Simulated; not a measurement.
# LiO (Pm-3m): further runs

Aim: see how the results for LiO move with the level of theory and the settings. Levels: PBEsol, PBE. Tasks: single point.

Program: an electronic-structure code. These are calculated values, not measurements. Logs are shortened: lines on timing, memory, paths and dates and some standing lists are left out, and cuts for length are marked.

## 1. The crystal as given

Symmetry: Pm-3m, No. 221, cubic system. The conventional cell has a = 2.538 Å, b = 2.538 Å, c = 2.538 Å, α = 90.00°, β = 90.00°, γ = 90.00°. O (site symmetry m-3m) is surrounded by 8 Li at 2.20 Å. Around Li (site symmetry m-3m) lie 8 O at 2.20 Å.

The cell comes from a database or a generator and needn't be the stable form of this composition.

## 2. Single point, PBEsol

File input.yaml:

```yaml
crystal:
  lattice:
    - [2.538121, 0.0, 0.0]
    - [0.0, 2.538121, 0.0]
    - [0.0, 0.0, 2.538121]
  atoms:
    - { symbol: O, position: [0.0, 0.0, 0.0] }
    - { symbol: Li, position: [0.5, 0.5, 0.5] }
kpoints:
  mp_grid: { grid: [10, 10, 10] }
scf:
  occupations: { method: gaussian, width: 0.1 }
hamiltonian:
  xc: pbesol
  pseudopotentials: { kind: all_electron, lapw: { basis_error: 0.001 } }
output:
  forces: true
  stress: true
  eigenvalues: true
```

Potentials or basis: all-electron LAPW, scalar-relativistic.

Command:

```console
> dft run input.yaml --threads 1 --pin off --max-ram 3072MiB --backend cpu --events-out ev --progress --plain --runs-dir out
```

The program printed:

```text
Warning: RAYON_NUM_THREADS=1 ignored (pool sized by the plan → 1); use --threads N
LAPW: plane waves up to 7.890 Å⁻¹, error target 1.0e-3 eV per atom; small_component_spin mean_spin; Li in spheres of 0.961 Å, 3 of its electrons in bands, Dirac shells []; O in spheres of 1.237 Å, 6 of its electrons in bands, Dirac shells [] (how accurate: hamiltonian.pseudopotentials.lapw.basis_error, Limitations)
Engine: dft, aarch64-unknown-linux-gnu
Pseudopotentials: kind: all_electron
Pseudopotential: O, LAPW, valence charge 6, lapw/all_electron/scalar/gaussian/O, Koelling and Harmon's equation, gaussian nucleus
Pseudopotential: Li, LAPW, valence charge 3, lapw/all_electron/scalar/gaussian/Li, Koelling and Harmon's equation, gaussian nucleus
Functional definition: PBEsol
  exchange = pbesol_x
  correlation = pbesol_c
Crystal: 2 atoms, lattice volume = 16.351 Å³
Basis set: ecut = 237.1882987249595 eV, 147 PW (Γ), exchange–correlation at level 2
Bands: 9, of which v1, the nominal top of the filled ones, is band 5 counted from 1 (4 counted from 0)
Symmetry: 48 space group operations
Space group: Pm-3m (ITA 221), of the structure as read, at distance tolerance 2.5e-5 Å
k-points: 56 of 1000
Non-local potential: O, projectors of the file, none
Non-local potential: Li, projectors of the file, none
Initial density: superposition of atomic densities (chi_scale 0.1, normalization cell, long waves kept (reshape's long-wave potential 0.00 eV rms))
Initial wavefunctions: plane waves of lowest kinetic energy (no species holds an atomic orbital)
Functional: x = pbesol(κ = 0.804, μ = 0.12345679012345678), c = pbesol(β = 0.046)
iter 1 solved again at ethr=1.58e-3 eV; its pass at ethr=1.00e-1 eV (dr2=1.42e-1 eV) is discarded
SCF iter   1: F=—  HF=-2244.348608 eV  |F-HF|=—  |Δ(HF+E_count)|=         —  Δρ=2.76e-2  dr2=1.42e-1  ethr=1.58e-3  ⟨swp⟩=2.4  Hψ=3693  notcnv=0
preconditioner: auto → none  [metal: Δε(μ)=0.080 eV  Ē_g=19.975 eV  σ=0.100 eV  W_gap=0.39  n_scr=0 (ndim 8)  ℏωp=24.3 eV  f_vac=0.000  D(μ)=1.92/eV (n_scr^D=26)]
iter 2 solved again at ethr=5.88e-5 eV; its pass at ethr=1.57e-3 eV (dr2=5.29e-3 eV) is discarded
SCF iter   2: F=—  HF=-2244.203624 eV  |F-HF|=—  |Δ(HF+E_count)|=   1.45e-1  Δρ=5.27e-3  dr2=5.30e-3  ethr=5.88e-5  ⟨swp⟩=2.0  Hψ=2523  notcnv=0  defer=1
SCF iter   3: F=—  HF=-2244.192351 eV  |F-HF|=—  |Δ(HF+E_count)|=   1.13e-2  Δρ=4.81e-3  dr2=4.42e-3  ethr=5.88e-5  ⟨swp⟩=2.0  Hψ=1269  notcnv=0
SCF iter   4: F=—  HF=-2244.191782 eV  |F-HF|=—  |Δ(HF+E_count)|=         —  Δρ=1.17e-3  dr2=2.59e-4  ethr=4.91e-5  ⟨swp⟩=2.0  Hψ=1272  notcnv=0
the basis was enlarged: its passes take 44.8 KiB over the memory plan, 1 of 1 planned eigensolver slots
SCF iter   5: F=—  HF=-2244.191788 eV  |F-HF|=—  |Δ(HF+E_count)|=   6.33e-6  Δρ=1.55e-4  dr2=4.35e-6  ethr=2.88e-6  ⟨swp⟩=2.0  Hψ=1269  notcnv=0
SCF iter   6: F=-2244.191820 eV  HF=-2244.191820 eV  |F-HF|=4.79e-9  |Δ(HF+E_count)|=   3.16e-5  Δρ=1.01e-5  dr2=1.82e-8  ethr=4.84e-8  ⟨swp⟩=2.1  Hψ=1277  notcnv=0
SCF 1 converged in 6 iterations: F = -2244.191820 eV  dr2 = 1.82e-8
SCF converged after 6 iterations
Free energy (F): -2244.191820 eV
Harris-Foulkes:  -2244.191820 eV  (|F-HF|=4.79e-9)
Internal energy: -2244.183327 eV  (E = F + TS)
E sigma→0 (E₀):  -2244.187574 eV
Entropy (-TS):   -0.008493 eV (-4.247 meV/atom)
Fermi energy:    3.367503 eV
--- Per-component energies (eV) ---
  E_band       = -97.636185
  E_kinetic    = 2235.588988
  E_xc         = -273.280936
  E_electrostatic = -4206.491379  (all electrons and nuclei)
  E_smearing   = -0.008493  (= −TS)
  E_closure    = 0.000000  (closes the sum)
  E_atoms      = -2235.052271  (free atoms, spherical and without spin; not in F)
  Σ components = -2244.191820   (vs F -2244.191820, Δ=0.00e0)
  Basis errors (estimates in eV, not in F): energy 2.0e-4 per atom: plane waves 1.8e-4 (1.3e-4 summed), levels above the bands 0.0e0, relativity 1.0e-8, radial functions 2.3e-5, core shells 3.1e-8; eigenvalues (radial functions only) 6.4e-5; not estimated: angular momenta, meshes, grids; target (lapw.basis_error) 1.0e-3; muffin-tin radii Li 0.961 Å, O 1.237 Å
--- Forces (eV/Å), atoms counted from 1 ---
  atom   1  O      0.00000000     0.00000000     0.00000000
  atom   2  Li     0.00000000     0.00000000     0.00000000
  max |Σ_I F_I| component: 1.25e-31 eV/Å
--- Stress (GPa, compression-positive) ---
       -8.058627       0.000000       0.000000
        0.000000      -8.058627       0.000000
        0.000000       0.000000      -8.058627
  P = ⅓ Tr σ = -8.0586 GPa (-80.586 kbar)
--- Band table (eV; the first three rows and the last of 56) ---
  k-point 0: bands = ["-39.2576", "-14.1486", "3.1786", "3.1786", "3.1786", "11.9065", "20.2837", "20.2837", "23.9811"]
  k-point 1: bands = ["-39.2521", "-14.0777", "2.6948", "3.2309", "3.2309", "12.1303", "19.6056", "20.5146", "23.8594"]
  k-point 2: bands = ["-39.2378", "-13.8840", "1.5671", "3.3708", "3.3708", "12.5271", "18.6957", "21.2060", "23.5128"]
  k-point 55: bands = ["-39.1094", "-11.4721", "1.0388", "1.0388", "1.0388", "12.9301", "12.9301", "12.9301", "28.1523"]
```

Wall time 3.4 s (1 thread of Arm Neoverse V1, shared host); peak memory 0.23 GiB.

What came out:

```
Free energy            : -2244.1918 eV
Pressure               : -8.1 GPa
Band gap on the k mesh : none (metal or under the smearing width)
```

Levels at points of the mesh, in eV from the Fermi level:
| k point | band 1 | band 2 | band 3 | band 4 | band 5 | band 6 | band 7 | band 8 |
| --- | --- | --- | --- | --- | --- | --- | --- | --- |
| (0.00, 0.00, 0.00) | -42.63 | -17.52 | -0.19 | -0.19 | -0.19 | 8.54 | 16.92 | 16.92 |
| (0.00, 0.00, -0.50) | -42.57 | -16.67 | -4.25 | 0.39 | 0.39 | 9.38 | 14.57 | 19.08 |
| (0.00, -0.50, -0.50) | -42.52 | -15.66 | -3.72 | -3.72 | 0.79 | 11.78 | 13.82 | 13.82 |
| (-0.50, -0.50, -0.50) | -42.48 | -14.84 | -2.33 | -2.33 | -2.33 | 9.56 | 9.56 | 9.56 |

Caveat: an odd number of electrons without spin polarisation forces a metal; a magnetic or distorted state may lie lower.

## 3. Single point, PBE

input.yaml, as its differences from that of step 2:

```diff
@@ -11,5 +11,5 @@
 scf:
-  occupations: { method: gaussian, width: 0.1 }
+  occupations: { method: gaussian, width: 0.05 }
 hamiltonian:
-  xc: pbesol
+  xc: pbe
   pseudopotentials: { kind: all_electron, lapw: { basis_error: 0.001 } }
```

Potentials or basis: all-electron LAPW, scalar-relativistic.

Command:

```console
> dft run input.yaml --threads 1 --pin off --max-ram 3072MiB --backend cpu --events-out ev --progress --plain --runs-dir out
```

Run time: 3.4 s. Hardware: 1 thread of Arm Neoverse V1, shared host; peak memory 0.23 GiB.

It converged, with:

| Quantity | Value |
| --- | --- |
| Free energy | -2252.4902 eV |
| Pressure | -4.4 GPa |
| Band gap on the k mesh | none (metal or under the smearing width) |

Levels at points of the mesh, in eV from the Fermi level:
| k point | band 1 | band 2 | band 3 | band 4 | band 5 | band 6 | band 7 | band 8 | band 9 |
| --- | --- | --- | --- | --- | --- | --- | --- | --- | --- |
| (0.00, 0.00, 0.00) | -43.32 | -17.60 | -0.20 | -0.20 | -0.20 | 8.63 | 17.14 | 17.14 | 20.66 |
| (0.00, 0.00, -0.50) | -43.27 | -16.77 | -4.21 | 0.37 | 0.37 | 9.50 | 14.67 | 19.14 | 19.14 |
| (0.00, -0.50, -0.50) | -43.22 | -15.78 | -3.68 | -3.68 | 0.77 | 11.94 | 13.93 | 13.93 | 19.48 |
| (-0.50, -0.50, -0.50) | -43.18 | -14.98 | -2.32 | -2.32 | -2.32 | 9.72 | 9.72 | 9.72 | 24.80 |

Caveat: an odd number of electrons without spin polarisation forces a metal; a magnetic or distorted state may lie lower.

## 4. Single point, PBE

input.yaml, as its differences from that of step 3:

```diff
@@ -11,3 +11,3 @@
 scf:
-  occupations: { method: gaussian, width: 0.05 }
+  occupations: { method: gaussian, width: 0.1 }
 hamiltonian:
```

Command:

```console
> dft run input.yaml --threads 1 --pin off --max-ram 3072MiB --backend cpu --events-out ev --progress --plain --runs-dir out
```

Wall time 3.4 s (1 thread of Arm Neoverse V1, shared host); peak memory 0.23 GiB.

Results (log left out):

| Property | Result |
| --- | --- |
| Free energy | -2252.4934 eV |
| Pressure | -4.4 GPa |
| Band gap on the k mesh | none (metal or under the smearing width) |

Levels at points of the mesh, in eV from the Fermi level:
```csv
k point,band 1,band 2,band 3,band 4,band 5,band 6,band 7,band 8
"(0.00, 0.00, 0.00)",-43.31,-17.59,-0.19,-0.19,-0.19,8.65,17.15,17.15
"(0.00, 0.00, -0.50)",-43.26,-16.76,-4.20,0.39,0.39,9.51,14.69,19.15
"(0.00, -0.50, -0.50)",-43.21,-15.76,-3.66,-3.66,0.78,11.95,13.94,13.94
"(-0.50, -0.50, -0.50)",-43.17,-14.96,-2.30,-2.30,-2.30,9.74,9.74,9.74
```

Caveat: an odd number of electrons without spin polarisation forces a metal; a magnetic or distorted state may lie lower.

## 5. Overview

| level | cutoff (eV) | smearing | gap on the mesh (eV) | pressure (GPa) |
| --- | --- | --- | --- | --- |
| PBEsol | 237 | gaussian 0.1 eV | none | -8.1 |
| PBE | 238 | gaussian 0.05 eV | none | -4.4 |
| PBE | 238 | gaussian 0.1 eV | none | -4.4 |

Alike in all rows: task single point; potentials or basis all-electron LAPW, scalar-relativistic; no spin polarisation; cell as given; k mesh 10 × 10 × 10; basis error allowed 0.001 eV/atom.

Every run on the cell as given and a fine mesh finds a metal. The pressure there spans -8.1 GPa (PBEsol) to -4.4 GPa (PBE); a positive pressure means that this level wants a larger cell, a negative one a smaller.

Caveats: an odd number of electrons without spin polarisation forces a metal; a magnetic or distorted state may lie lower.

Compare energies only between runs with the same functional and basis.
